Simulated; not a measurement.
Runs of the program on BW. The structure is orthorhombic, space group Cmcm (No. 63). The conventional cell has a = 3.162 Å, b = 8.482 Å, c = 3.095 Å, α = 90.00°, β = 90.00°, γ = 90.00°. Around W (site symmetry m2m) lie 7 B at 2.32 to 2.50 Å. B (site symmetry m2m) has 2 B at 1.86 Å as nearest neighbours. The cell comes from a database or a generator and needn't be the stable form of this composition.

```tsv
level	U	hubbard projectors	double counting	gap on the mesh (eV)	pressure (GPa)	relaxed volume (Å³/atom)	largest force (eV/Å)
PBEsol+U	W d U = 2 eV	ortho-atomic (the default)	fll (the default)	none	0.0	10.27	0.01
PBEsol+U	W d U = 8 eV	ortho-atomic (the default)	fll (the default)	none	0.0	10.39	-
PBEsol+U	W d U = 5 eV	ortho-atomic (the default)	fll (the default)	none	0.0	10.29	-
PBEsol+U	W d U = 1 eV	ortho-atomic (the default)	fll (the default)	none	0.0	10.26	0.01
PBEsol+U	W d U = 6 eV	ortho-atomic (the default)	fll (the default)	none	0.0	10.31	0.01
PBEsol+U	W d U = 4 eV	ortho-atomic (the default)	fll (the default)	none	0.0	(a)	-
PBEsol+U	W d U = 3 eV	ortho-atomic (the default)	fll (the default)	none	0.0	10.27	0.01
PBEsol	-	-	-	none	0.0	10.26	-
```

Alike in all rows: task relaxation of cell and atoms; potentials or basis built-in PAW; no spin polarisation; cell relaxed; k mesh 9 × 9 × 9; cutoff (eV) 420; smearing fermi-dirac 0.05 eV.

Question: Estimate the missing entries.

Answer: (a) 10.28.

Caveats: the plane-wave basis is chosen anew once the cell has moved, so the energies of steps on either side of that aren't comparable; the PAW data sets come from PBE, with cores solved anew for the run's functional, which leaves a small shift of forces and pressure; U without spin polarisation on a metal has little footing (some runs); the U is typed as a test and isn't derived for this compound (some runs).

A k mesh can miss the band edges, and the runs leave out spin-orbit coupling on W.

A gap of «none» marks a metal or a gap under the smearing width.

Wall time of the runs with 4 atoms in the input: PBEsol cell relaxation, 19 s; PBEsol+U cell relaxation (7 runs), 22 to 28 s each. They ran on 2 threads of Arm Neoverse V2. Launch command: `dft run input.yaml --threads 2 --pin off --max-ram 5632MiB --backend cpu --events-out ev --progress --plain --runs-dir out`. This isn't a like-for-like benchmark. The hosts were shared, and the program was a development build.
